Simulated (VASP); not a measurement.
# CsH (Pm-3m) in VASP: further runs

One crystal, CsH, is run at these levels: PBE; tasks: single point.

All numbers are computed with VASP 6.6.1; they aren't measurements. Logs are shortened: lines on timing, memory, paths and dates and some standing lists are left out, and cuts for length are marked.

## (1) Starting point

The structure is cubic, space group Pm-3m (No. 221). The conventional cell has a = 3.818 Å, b = 3.818 Å, c = 3.818 Å, α = 90.00°, β = 90.00°, γ = 90.00°. Cs (site symmetry m-3m) has 8 H at 3.31 Å as nearest neighbours. Around H (site symmetry m-3m) lie 8 Cs at 3.31 Å.

The cell comes from a database or a generator and needn't be the stable form of this composition.

## (2) Single point, PBE

Input file INCAR:

```
PREC = Accurate
ENCUT = 400
EDIFF = 1E-6
ISMEAR = -1
SIGMA = 0.1
LREAL = False
LASPH = True
NELM = 100
ALGO = Normal
ISIF = 2
LWAVE = False
LCHARG = False
GGA = PE
ADDGRID = False
```

Input file KPOINTS:

```
regular mesh
0
Gamma
  15 15 15
```

Input file POSCAR:

```
CsH
1.0
    3.8184085400      0.0000000000      0.0000000000
    0.0000000000      3.8184085400      0.0000000000
    0.0000000000      0.0000000000      3.8184085400
Cs H
1 1
Direct
    0.0000000000      0.0000000000      0.0000000000
    0.5000000000      0.5000000000      0.5000000000
```

Potentials or basis: VASP PAW PBE potentials, release 64 (Cs_sv, H).

Command:

```console
$ cat potpaw_PBE.64/Cs_sv/POTCAR potpaw_PBE.64/H/POTCAR > POTCAR
$ mpirun -np 1 vasp_std > vasp.out
```

OUTCAR:

```text
PREC = Accurate
   ENCUT = 400
   EDIFF = 1E-6
   ISMEAR = -1
   LREAL = False
   LASPH = True
   NELM = 100
   ISIF = 2
   GGA = PE

 Found    120 irreducible k-points:

 Following reciprocal coordinates:
            Coordinates               Weight
  0.000000  0.000000  0.000000      1.000000
  0.066667  0.000000  0.000000      6.000000
  0.133333  0.000000  0.000000      6.000000
  0.200000  0.000000  0.000000      6.000000
  0.266667  0.000000  0.000000      6.000000
  0.333333  0.000000  0.000000      6.000000
   k-points           NKPTS =    120   k-points in BZ     NKDIM =    120   number of bands    NBANDS=      9
   number of dos      NEDOS =    301   number of ions     NIONS =      2
   total plane-waves  NPLWV =  21952
   dimension x,y,z NGX =    28 NGY =   28 NGZ =   28
   dimension x,y,z NGXF=    56 NGYF=   56 NGZF=   56
   ions per type =               1   1
   NGX,Y,Z   is equivalent  to a cutoff of  12.19, 12.19, 12.19 a.u.
   NGXF,Y,Z  is equivalent  to a cutoff of  24.38, 24.38, 24.38 a.u.
 SYSTEM =  unknown system
   PREC   = accura    normal or accurate (medium, high low for compatibility)
   ISTART =      0    job   : 0-new  1-cont  2-samecut
   ICHARG =      2    charge: 1-file 2-atom 10-const
   ISPIN  =      1    spin polarized calculation?
   LNONCOLLINEAR =      F non collinear calculations
   LSORBIT =      F    spin-orbit coupling
   LASPH  =      T    aspherical Exc in radial PAW
   ENCUT  =  400.0 eV  29.40 Ry    5.42 a.u.   6.23  6.23  6.23*2*pi/ulx,y,z
   NELM   =    100;   NELMIN=  2; NELMDL= -5     # of ELM steps
   EDIFF  = 0.1E-05   stopping-criterion for ELM
   LREAL  =      F    real-space projection
   EDIFFG = 0.1E-04   stopping-criterion for IOM
   NSW    =      0    number of steps for IOM
   IBRION =     -1    ionic relax: 0-MD 1-quasi-New 2-CG
   NFREE  =      0    steps in history (QN), initial steepest desc. (CG)
   ISIF   =      2    stress and relaxation
   ISYM   =      2    0-nonsym 1-usesym 2-fastsym
   POTIM  = 0.5000    time-step for ionic-motion
   TEBEG  =    0.0;   TEEND  =   0.0 temperature during run
   PSTRESS=    0.0 pullay stress
   NELECT =      10.0000    total number of electrons
   NUPDOWN=      -1.0000    fix difference up-down
   EMIN   =  10.00;   EMAX   =-10.00  energy-range for DOS
   EFERMI =   0.00;   METHOD = LEGACY
   ISMEAR =    -1;   SIGMA  =   0.10  broadening in eV -4-tet -1-fermi 0-gaus
   EFERMI_NEDOS =   21; number of points for ismear=-14 and -15
   IALGO  =     38    algorithm
   IMIX   =      4    mixing-type and parameters
     AMIX     =   0.40;   BMIX     =  1.00
     AMIX_MAG =   1.60;   BMIX_MAG =  1.00
  volume/ion in A,a.u.               =      27.84       187.85
  Fermi-wavevector in a.u.,A,eV,Ry     =   0.923689  1.745519 11.608509  0.853201
  Thomas-Fermi vector in A             =   2.049353
   LORBIT       =      0    0 simple, 1 ext, 2 COOP (PROOUT), +10 PAW based schemes
   GGA     = PE    functional components
   LHFCALC =     F    Hartree Fock is set to
   AEXX    =    0.0000 exact exchange contribution
   IVDW    =     0    specifies the selected vdW correction
   LEPSILON=     F    determine dielectric tensor
   LRPA    =     F    only Hartree local field effects (RPA)
 non-spin polarized calculation
  energy-cutoff  :      400.00
  volume of cell :       55.67
 maximum number of plane-waves:      1021
 NGX is ok and might be reduce to    28
   NGX = 13   NGY = 13   NGZ = 13

 number of electron      10.0000000 magnetization

 Free energy of the ion-electron system (eV)
  ---------------------------------------------------
  ext. energy  EPLUGINS =         0.00000000
  ---------------------------------------------------
  free energy    TOTEN  =        -4.44348983 eV

  energy without entropy =       -4.44348976  energy(sigma->0) =       -4.44348979

 E-fermi :   1.9942     XC(G=0):  -7.9429

 val. band max:        0.6380314578   @ k =   0.4667   0.4667   0.4667
 cond. band min:       3.3766874472   @ k =   0.4667   0.0000   0.0000
 fundamental gap:      2.7386559895
 Fermi energy:         1.9941702758

 k-point     1 :       0.0000    0.0000    0.0000
  band No.  band energies     occupation
      1     -21.1307      2.00000
      2      -7.2106      2.00000
      3      -7.2106      2.00000
      4      -7.2106      2.00000
      5      -1.2740      2.00000
      6       4.0518      0.00000
      7       4.0518      0.00000
      8       7.8495      0.00000
      9      10.0919      0.00000

 k-point     2 :       0.0667    0.0000    0.0000
  band No.  band energies     occupation
      1     -21.1243      2.00000
      2      -7.2916      2.00000
      3      -7.2042      2.00000
      4      -7.2042      2.00000
      5      -1.2030      2.00000
      6       4.0788      0.00000
      7       4.1515      0.00000
      8       7.7067      0.00000
      9       9.6501      0.00000

 k-point     3 :       0.1333    0.0000    0.0000
  band No.  band energies     occupation
      1     -21.1058      2.00000
      2      -7.5094      2.00000
      3      -7.1858      2.00000
      4      -7.1858      2.00000
      5      -1.0081      2.00000
      6       4.1575      0.00000
      7       4.3906      0.00000
      8       7.4285      0.00000
      9       8.9522      0.00000

 k-point     4 :       0.2000    0.0000    0.0000
  band No.  band energies     occupation
      1     -21.0783      2.00000
      2      -7.8055      2.00000
      3      -7.1586      2.00000
      4      -7.1586      2.00000
      5      -0.7293      2.00000
      6       4.2807      0.00000
      7       4.5574      0.00000
      8       7.3639      0.00000
      9       8.2883      0.00000

 k-point     5 :       0.2667    0.0000    0.0000
  band No.  band energies     occupation
      1     -21.0464      2.00000
      2      -8.1169      2.00000
      3      -7.1269      2.00000
      4      -7.1269      2.00000
      5      -0.4052      2.00000
      6       4.4116      0.00000
      7       4.4347      0.00000
      8       7.7184      0.00000
      9       7.8245      0.00000

 k-point     6 :       0.3333    0.0000    0.0000
  band No.  band energies     occupation
      1     -21.0154      2.00000
      2      -8.3921      2.00000
      3      -7.0962      2.00000
      4      -7.0962      2.00000
      5      -0.0702      2.00000
      6       4.0318      0.00000
      7       4.5977      0.00000
      8       7.2708      0.00000
      9       7.2708      0.00000

 [... further k-points ...]

------------------------ aborting loop because EDIFF is reached ----------------------------------------

  FORCE on cell =-STRESS in cart. coord.  units (eV):
  Direction    XX          YY          ZZ          XY          YZ          ZX
  --------------------------------------------------------------------------------------
  -------------------------------------------------------------------------------------
  Total        0.1045087      0.1045087      0.1045087     -0.0000000      0.0000000     -0.0000000
  in kB        3.0075694      3.0075694      3.0075694     -0.0000000      0.0000000     -0.0000000
  external PRESSURE =       3.0075694 kB  Pullay stress =       0.0000000 kB

 VOLUME and BASIS-vectors are now :
 -----------------------------------------------------------------------------
  energy-cutoff  :      400.00
  volume of cell :       55.67
      direct lattice vectors                 reciprocal lattice vectors
     3.818408540  0.000000000  0.000000000     0.261889211  0.000000000  0.000000000
     0.000000000  3.818408540  0.000000000     0.000000000  0.261889211  0.000000000
     0.000000000  0.000000000  3.818408540     0.000000000  0.000000000  0.261889211

 POSITION                                       TOTAL-FORCE (eV/Angst)
 -----------------------------------------------------------------------------------
      0.00000      0.00000      0.00000         0.000000      0.000000      0.000000
      1.90920      1.90920      1.90920         0.000000      0.000000      0.000000
 -----------------------------------------------------------------------------------
    total drift:                                0.000000      0.000000      0.000000

  FREE ENERGIE OF THE ION-ELECTRON SYSTEM (eV)
  ---------------------------------------------------
  free  energy   TOTEN  =        -4.4434898282 eV

  energy  without entropy=       -4.4434897593  energy(sigma->0) =       -4.44348979
```

Run time: 28 s. Hardware: 1 thread of Intel Xeon Platinum 8259CL at 2.50GHz (Skylake/Cascade Lake), shared host; peak memory 0.18 GiB.

These settings aren't checked as converged: the numbers below hold their error.

Results:

```
Free energy            : -4.4435 eV
Pressure               : 0.3 GPa
Band gap on the k mesh : 2.74 eV, indirect (least direct gap 2.83 eV)
```

Caveat: spin-orbit coupling is left out, which moves the levels of the heavy elements; an odd mesh through Γ misses points on the zone boundary, where band edges often lie.

## (3) Single point, PBE

INCAR: that of step 2 with these lines changed.

```diff
@@ -1,3 +1,3 @@
 PREC = Accurate
-ENCUT = 400
+ENCUT = 450
 EDIFF = 1E-6
```

KPOINTS is that of step 2.

POSCAR is that of step 2.

Potentials or basis: VASP PAW PBE potentials, release 64 (Cs_sv, H).

Command:

```console
$ cat potpaw_PBE.64/Cs_sv/POTCAR potpaw_PBE.64/H/POTCAR > POTCAR
$ mpirun -np 1 vasp_std > vasp.out
```

Run time: 29 s. Hardware: 1 thread of Intel Xeon Platinum 8259CL at 2.50GHz (Skylake/Cascade Lake), shared host; peak memory 0.19 GiB.

These settings aren't checked as converged: the numbers below hold their error.

Results:

```
Free energy            : -4.4445 eV
Pressure               : 0.4 GPa
Band gap on the k mesh : 2.74 eV, indirect (least direct gap 2.83 eV)
```

Caveat: spin-orbit coupling is left out, which moves the levels of the heavy elements; an odd mesh through Γ misses points on the zone boundary, where band edges often lie.
